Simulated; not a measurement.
Here is a calculation.

File input.yaml:

```yaml
crystal:
  lattice:
    - [6.40523845, 0.0, 0.0]
    - [0.0, 6.40523845, 0.0]
    - [0.0, 0.0, 4.18432545]
  atoms:
    - { symbol: Ca, position: [0.0, 0.0, 0.0] }
    - { symbol: Ca, position: [0.5, 0.5, 0.5] }
    - { symbol: Cl, position: [0.19679613, 0.80320387, 0.5] }
    - { symbol: Cl, position: [0.30320387, 0.30320387, 0.0] }
    - { symbol: Cl, position: [0.80320387, 0.19679613, 0.5] }
    - { symbol: Cl, position: [0.69679613, 0.69679613, 0.0] }
hamiltonian:
  xc: blyp
  pseudopotentials: { kind: paw }
kpoints:
  mp_grid: { grid: [3, 3, 5] }
scf:
  occupations: { method: fermi_dirac, width: 0.05 }
output:
  forces: true
  stress: true
  eigenvalues: true
  write_density: true
  write_potential: true
  elf: true
  volumetric_format: npy
relax:
  f_tol: 0.01
  max_steps: 40
  cell: { stress_tol: 0.05 }
```

Potentials or basis: built-in PAW.

Command:

```bash
$ dft run input.yaml --threads 2 --pin off --max-ram 5632MiB --backend cpu --events-out ev --progress --plain --runs-dir out
```

Task: Estimate the relaxed cell.

Result: a = 6.542 Å, b = 6.542 Å, c = 4.239 Å, α = 90.00°, β = 90.00°, γ = 90.00°.

Task: Predict the space group after relaxing (to 0.05 Å).

Result: P4_2/mnm (No. 136).

Task: What does it give for the relaxed volume?

Result: 30.24 Å³/atom.

Task: What does it give for the band gap on the k mesh?

Result: 5.24 eV, direct.

The path:
```csv
step,energy change (eV),largest force (eV/Å),volume (Å³)
1,0.0000,0.0293,171.67
2,-0.0532,0.0438,181.94
3,-0.0542,0.0058,181.48
4,-0.0543,0.0013,181.41
5,-0.0546,0.0014,181.41
```

Caveat: odd divisions of the mesh miss points on the zone boundary, where band edges often lie, so the gap on the mesh can be too wide; the plane-wave basis is chosen anew once the cell has moved, so the energies of steps on either side of that aren't comparable; the PAW data sets come from PBE, with cores solved anew for the run's functional, which leaves a small shift of forces and pressure. A k mesh can miss the band edges.

Timing: the BLYP cell relaxation behind this (6 atoms in its input) took 9.4 s of wall time on 2 threads of Arm Neoverse V2, with a peak memory of 0.41 GiB. The host was shared, and the program was a development build.
